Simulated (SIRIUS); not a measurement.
GeSe under changes of volume

One of the cells (22.594 Å³/atom); the others are scaled copies at fixed shape and fractional positions:

```
Se Ge
1.0
     0.00000    2.82705    2.82705
     2.82705    0.00000    2.82705
     2.82705    2.82705    0.00000
Se Ge
1 1
Cartesian
  2.8271 2.8271 2.8271
  0.0000 0.0000 0.0000
```

Measurements of this composition are mostly on another form, of space group No. 62.

* Program: SIRIUS 7.10.0
* Functional: PBEsol
* Potentials or basis: PseudoDojo 0.4.1 PBEsol standard (scalar relativistic)
* Cutoff: 1177 eV
* Density cutoff: 4707 eV
* k mesh: 8 × 8 × 8
* Occupations: fermi-dirac, width 0.05 eV
* Spin: no spin polarisation

```tsv
volume (Å³/atom)	energy over the lowest point (meV/atom)	pressure (GPa)	gap on the mesh (eV)
20.822	4.17	2.3	0.41
21.265	0.05	0.7	0.34
21.708	0.00	-0.7	0.27
22.594	10.43	-3.0	0.13
23.037	20.17	-4.0	0.07
23.481	?	?	?
```

What does the run at 23.481 Å³/atom give?

Energy over the lowest point 32.47 meV/atom; pressure -4.9 GPa; gap on the mesh 0.01 eV.

Worked out: A Birch-Murnaghan fit of order 3 (a polynomial in V^(-2/3)) to the other rows has its minimum at 21.49 Å³/atom with B0 = V·E''(V) = 67 GPa and B' = 4.5. It gives 32.53 meV/atom at 23.481 Å³/atom, against the run's 32.47, and -dE/dV = -4.9 GPa, against -4.9.

Energies are extrapolated to zero smearing.

A mesh can miss the band edges. Spin-orbit coupling on Ge, Se is left out.

Run times: 6 timed runs behind this (PBEsol single point; inputs of 2 atoms) took 40 to 47 s of wall time each (median 45 s), on one thread of Arm Neoverse V2. The hosts were shared with other jobs.
